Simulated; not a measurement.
# K2PaF7, one structure, two calculations

Cell: a refined structure from the COD whose atoms were relaxed with PBE, the cell held.

Space group C2/c (No. 15); a = 13.6750, b = 6.6903, c = 8.0960 Å, β = 125.09°.

| site | Wyckoff | site symmetry | x | y | z |
| --- | --- | --- | --- | --- | --- |
| K | 8f | 1 | 0.3256 | 0.0069 | 0.7562 |
| Pa | 4e | 2 | 0.5000 | 0.5224 | 0.7500 |
| F7 | 8f | 1 | 0.5769 | 0.6369 | 0.0693 |
| F11 | 8f | 1 | 0.3858 | 0.2732 | 0.5646 |
| F15 | 8f | 1 | 0.1790 | 0.1158 | 0.8558 |
| F19 | 4e | 2 | 0.5000 | 0.8523 | 0.7500 |

One atom of each set is listed; the run and its k-mesh use a cell of 20 atoms with edges of 7.61, 7.61, 8.10 Å.

First run. The numbers come from a DFT calculation (PBE, plane waves and PAW, scalar-relativistic, 420 eV cutoff, Γ-centred 4×4×3 k-points, Fermi–Dirac smearing 0.02 eV).

| site | V_zz (10²¹ V/m²) | η |
| --- | --- | --- |
| K | -1.35 | 0.88 |
| Pa | 48.9 | 0.32 |
| F7 | 4.36 | 0.96 |
| F11 | 3.64 | 0.43 |
| F15 | 3.83 | 0.71 |
| F19 | 4.16 | 0.37 |

Second run. The same atoms and settings, except that the functional is r2SCAN and the cutoff is 500 eV.

(1) Given the first result, estimate the second.

## Answers

(1) 

```tsv
site	V_zz	η	change of V_zz
K	-1.47	0.86	-0.12
Pa	49.6	0.33	+0.75
F7	4.37	0.95	+0.01
F11	3.84	0.42	+0.20
F15	4.06	0.72	+0.23
F19	4.40	0.34	+0.24
```

The largest change of V_zz is on Pa, from 48.9 to 49.6. In per cent, |V_zz| changes by +8 on K, +2 on Pa, 0 to +6 on F (all sites that start above 0.5).

Spin–orbit coupling is left out, which shifts gradients on Pa by tens of per cent.

Cost: of two timed runs behind this (inputs of 20 atoms), the shorter took 2.2 min of wall time and the longer 3.9 min, on one thread of Arm Neoverse V1. Launch command: `dft run input.yaml --threads 1 --pin off --max-ram 3072MiB --backend cpu --events-out ev --progress --plain --runs-dir out`. The hosts were shared, and the program was a development build.
